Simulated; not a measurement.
YSn3 under changes of volume

One of the cells (25.961 Å³/atom); the others are scaled copies at fixed shape and fractional positions:

```xyz
4
Lattice="4.7003 0.0000 0.0000 0.0000 4.7003 0.0000 0.0000 0.0000 4.7003" Properties=species:S:1:pos:R:3 pbc="T T T"
Sn    0.0000    2.3502    2.3502
Sn    2.3502    0.0000    2.3502
Sn    2.3502    2.3502    0.0000
Y     0.0000    0.0000    0.0000
```

The cell is a database's computed one.

```yaml
Program: an electronic-structure code
Functional: PBE
Potentials_or_basis: built-in PAW
Cutoff: "420 eV (not typed: the program's choice for these potentials)"
k_mesh: 6 × 6 × 6
Occupations: fermi-dirac, width 0.05 eV
Spin: no spin polarisation
```

```csv
volume (Å³/atom),energy over the lowest point (meV/atom),pressure (GPa)
24.404,?,?
24.923,16.88,3.8
25.442,7.02,2.4
25.961,1.56,1.1
26.480,0.00,-0.1
27.000,1.99,-1.1
27.519,7.21,-2.1
```

What does the run at 24.404 Å³/atom give?

Energy over the lowest point 31.74 meV/atom; pressure 5.4 GPa.

Worked out: A Birch-Murnaghan fit of order 3 (a polynomial in V^(-2/3)) to the other rows has its minimum at 26.44 Å³/atom with B0 = V·E''(V) = 56 GPa and B' = 4.2. It gives 31.56 meV/atom at 24.404 Å³/atom, against the run's 31.74, and -dE/dV = 5.3 GPa, against 5.4.

Energies are extrapolated to zero smearing.

Time and hardware: 7 timed runs behind this (PBE single point; inputs of 4 atoms) took 3.1 to 4.6 s of wall time each (median 3.9 s), on one thread of Intel Xeon at 2.3 GHz. Launch command: `dft run input.yaml --threads 1 --pin off --max-ram 3584MiB --backend cpu --events-out ev --progress --plain --runs-dir out`. The hosts were shared, so the times are rough. The program was a development build.
